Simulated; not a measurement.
Ga: stiffness from a series of strains

```yaml
crystal:
  lattice:
    - [2.25535, -3.82240, 0.00000]
    - [2.25535, 3.82240, 0.00000]
    - [0.00000, 0.00000, 4.51670]
  atoms:
    - { symbol: Ga, position: [0.15250, 0.84750, 0.07850] }
    - { symbol: Ga, position: [0.65250, 0.34750, 0.42150] }
    - { symbol: Ga, position: [0.84750, 0.15250, 0.92150] }
    - { symbol: Ga, position: [0.34750, 0.65250, 0.57850] }
```

Atom numbers follow the list: Ga1, Ga2, Ga3, Ga4.

The cell is COD entry 9008562, as deposited and not checked against the literature; nothing was relaxed.

These are results of DFT, PBEsol, all-electron LAPW, scalar-relativistic, not measurements.

Numerical set-up: a Γ-centred 9×9×8 k mesh, Fermi–Dirac smearing of 0.05 eV, basis error target 1 meV/atom, no spin polarisation.

The strain is applied along the Cartesian axes of the cell as listed (γ is the engineering shear, twice εxy = εyz = εzx). Fractional coordinates are held (clamped ions).

σ is the change of stress from the unstrained cell, whose pressure is -1.17 GPa (positive in compression); in σ tension is positive, so slopes are stress–strain coefficients at that pressure. In a metal the k mesh adds noise.

Only quantities that a quadratic follows smoothly over the whole series are listed; rougher ones are left out.

| γ | σxy (GPa) | σyz (GPa) |
| --- | --- | --- |
| -0.0300 | -0.95 | -1.60 |
| -0.0200 | -0.61 | -1.05 |
| -0.0100 | -0.29 | -0.52 |
| 0.0000 | 0.00 | 0.00 |
| 0.0100 | 0.29 | 0.51 |
| 0.0300 | 0.88 | 1.53 |

(1) Fit the series and read off the stiffness at zero strain.

(2) One run, at γ = 0.0200, is withheld. Predict its row.

Answers

(1) Least-squares fits y = p0 + p1 x + p2 x² to the rows give σxy (GPa): p1 = 30.3, p2 = -42; σyz (GPa): p1 = 52, p2 = -38.

(2) The fits give 0.59, 1.03; the run gave 0.59, 1.03.

Timing: 7 timed runs behind this (inputs of 4 atoms) took 2.5 to 6.5 min of wall time each (median 6.2 min), on one thread of Arm Neoverse V2 or Intel Xeon Platinum 8375C (Ice Lake). Launch command: `dft run input.yaml --threads 1 --pin off --max-ram 6144MiB --backend cpu --events-out ev --progress --plain --runs-dir out`. The hosts were shared, and the program was a development build.
